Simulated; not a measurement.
A film clamped to a substrate in BiTe3

The calculation used an electronic-structure code, DFT PBEsol, scalar-relativistic, plane waves, PAW. Settings: plane waves to 420 eV, k-mesh 12×12×12 (Γ-centred), Gaussian smearing 0.15 eV. Spin–orbit coupling is left out, which can shift energies with elements as heavy as these. No spin polarisation. Energies are free energies at this smearing, counted from the undisturbed cell; pressure is positive in compression.

The undisturbed cell (relaxed at this level; it needn't be the usual structure):

```
CELL_PARAMETERS angstrom
2.09239 1.20804 8.30292
-2.09239 1.20804 8.30292
0.00000 -2.41608 8.30292
ATOMIC_POSITIONS crystal
Bi 0.39271 0.39271 0.39271
Te 0.22354 0.22354 0.22354
Te 0.97682 0.97682 0.97682
Te 0.80542 0.80542 0.80542
```

The cell (4 atoms, V0 = 125.92 Å³) is strained by p along both x and y and by q along z, fractional coordinates fixed. τp = (1/V0) ∂E/∂p = (σxx + σyy)(1 + p)(1 + q) and τq = (1/V0) ∂E/∂q = σzz(1 + p)², with tension positive.

| p | q | ΔE (meV/atom) | τp (GPa) | τq (GPa) |
| --- | --- | --- | --- | --- |
| 0.000 | 0.000 | 0.00 | 0.00 | -0.04 |
| -0.050 | 0.000 | 50.12 | -10.73 | -6.45 |
| 0.050 | 0.000 | 40.65 | 7.85 | 4.39 |
| 0.000 | -0.050 | 26.50 | -6.03 | -5.50 |
| 0.000 | 0.050 | 22.38 | 4.72 | 4.41 |

Problem. Get the second derivatives of the energy density.

Solution. Central differences give A = ∂τp/∂p = 186 GPa (C11 + C22 + 2 C12), C = ∂τq/∂q = 99 GPa (C33) and the cross term B = ∂τq/∂p = 108 GPa (C13 + C23); ∂τp/∂q = 108 GPa must equal B, and any difference shows higher-order terms. Steps this large leave an error of some per cent of A or C in all of these, which can swamp a small B. The ions are clamped.

Problem. A film of this crystal grows with z along the normal on a substrate that imposes p. How does its thickness respond, and what does the misfit cost?

Solution. Count p and q from the stress-free cell. A free surface needs τq = 0, so q = −(B/C) p = -1.09 p. The energy density left is (A − B²/C) p²/2 = M p², with the biaxial modulus M = 34 GPa; a misfit of 1 % costs 0.66 meV/atom, against 1.83 meV/atom if the thickness were held.

Forces appear on the atoms along this scan, and letting them relax would lower the energy and soften the response. In a metal these slopes depend on the k mesh and the smearing.

Letting the thickness respond removes nearly two thirds of the misfit energy, from 1.83 to 0.66 meV/atom at 1 %, because in-plane and normal strain are strongly coupled. The relaxed cell explains this: its atomic planes are almost evenly spaced, with no van der Waals gap like that of the familiar layered bismuth telluride. Inclined Bi–Te and Te–Te contacts link every plane to the next, so in-plane stretching lengthens them and pulls the planes together. The Te–Te contacts are longer than normal single bonds, which suggests delocalised, multicentre p bonding rather than discrete tellurium pairs.

Compression costs more than equal extension along both strain paths, as expected when short-range repulsion rises faster than bonding weakens. The stresses therefore suggest that a compressed film would thicken more than an equally stretched one thins, so the single ratio of -1.09 is best kept for small misfits. A modest misfit energy does not show that this phase would resist separating into bismuth telluride and tellurium.

Timing: 14 of the runs behind this (PBEsol single point; inputs of 4 atoms) took 29 to 49 s of wall time each (median 32 s), on 1 to 2 threads of AMD EPYC 7R43 (Zen 3) or Intel Xeon 6975P-C (Granite Rapids). Launch command of the longest: `dft run input.yaml --threads 2 --pin off --max-ram 5120MiB --backend cpu --events-out ev --progress --plain --runs-dir out`. The hosts were shared, so the times are rough. The program was a development build.
